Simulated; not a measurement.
The system is Be3N2.

```
N Be
1.0
     2.81778    0.00000    0.00000
    -1.40889    2.44027    0.00000
     0.00000    0.00000    4.66702
N Be
2 3
Direct
  0.66667 0.33333 0.25294
  0.33333 0.66667 0.74706
  0.33333 0.66667 0.35037
  0.66667 0.33333 0.64963
  0.00000 0.00000 0.00000
```

The cell comes from a database or a generator and needn't be the stable form of this composition.

```yaml
Program: an electronic-structure code
Task: single point
Functional: PBE
Potentials_or_basis: built-in PAW
Cutoff: "420 eV (not typed: the program's choice for these potentials)"
k_mesh: 11 × 11 × 6
Occupations: fermi-dirac, width 0.05 eV
Spin: no spin polarisation
```

On this cell: pressure 0.2 GPa; largest force 0.020 eV/Å; band gap on the k mesh 4.29 eV, indirect (least direct gap 6.04 eV).

The same run follows on a disturbed copy (atoms moved at random, drawn with an rms of 0.05 Å):

```xyz
5
Lattice="2.8178 0.0000 0.0000 -1.4089 2.4403 0.0000 0.0000 0.0000 4.6670" Properties=species:S:1:pos:R:3 pbc="T T T"
N     1.4001    0.7775    1.2524
N     0.0071    1.6539    3.4865
Be    0.0488    1.6167    1.6691
Be    1.4262    0.8473    3.0626
Be   -0.0316   -0.0212   -0.0276
```

Question: What changes?

Answer: The energy moves by +18.1 meV/atom; pressure 2.4 GPa; largest force 1.187 eV/Å; band gap on the k mesh 4.24 eV, indirect (least direct gap 5.94 eV).

Forces in eV/Å, atoms in the order of the input:
```
N    0.702  0.464 -0.837
N    0.205 -0.058  0.984
Be  -0.813 -0.114 -0.188
Be  -0.151 -0.354 -0.544
Be   0.056  0.061  0.585
```

Stress tensor (GPa, compression positive):
```
 0.69 -1.64 -0.53
-1.64  4.47 -2.73
-0.53 -2.73  1.93
```

Caveats: odd divisions of the mesh miss points on the zone boundary, where band edges often lie, so the gap on the mesh can be too wide.

A k mesh can miss the band edges.

Of two timed runs behind this (PBE single point; inputs of 5 atoms), the shorter took 2.2 s of wall time and the longer 12 s, on 2 threads of Intel Xeon at 2.5 GHz (Skylake/Cascade Lake). Launch command: `dft run input.yaml --threads 2 --pin off --max-ram 5120MiB --backend cpu --events-out ev --progress --plain --runs-dir out`. The hosts were shared with other jobs. The program was a development build.
